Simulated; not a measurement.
Input of a run:

File input.yaml:

```yaml
crystal:
  lattice:
    - [3.086, 0.0, 0.0]
    - [-1.543, 2.6725543961, 0.0]
    - [0.0, 0.0, 3.306]
  atoms:
    - { symbol: Nb, position: [0.0, 0.0, 0.0] }
    - { symbol: B, position: [0.6666666667, 0.3333333333, 0.5] }
    - { symbol: B, position: [0.3333333333, 0.6666666667, 0.5] }
hamiltonian:
  xc: pbesol
  pseudopotentials: { kind: paw, source: jth, xc_functional: pbe }
kpoints:
  mp_grid: { grid: [10, 10, 8] }
scf:
  occupations: { method: fermi_dirac, width: 0.05 }
output:
  forces: true
  stress: true
  eigenvalues: true
```

Potentials or basis: JTH PAW.

Run with:

```console
$ dft run input.yaml --threads 2 --pin off --max-ram 5632MiB --backend cpu --events-out ev --progress --plain --runs-dir out
```

Estimate the band gap on the k mesh.

none (metal or under the smearing width).

What does it give for the pressure?

0.3 GPa.

Stress tensor (GPa, compression positive):
```
 1.13  0.00  0.00
 0.00  1.13  0.00
 0.00  0.00 -1.23
```

Time and hardware: the PBEsol single point behind this (3 atoms in its input) took 3.5 s on 2 threads of Arm Neoverse V2, with a peak memory of 0.38 GiB. The host was shared, and the program was a development build.
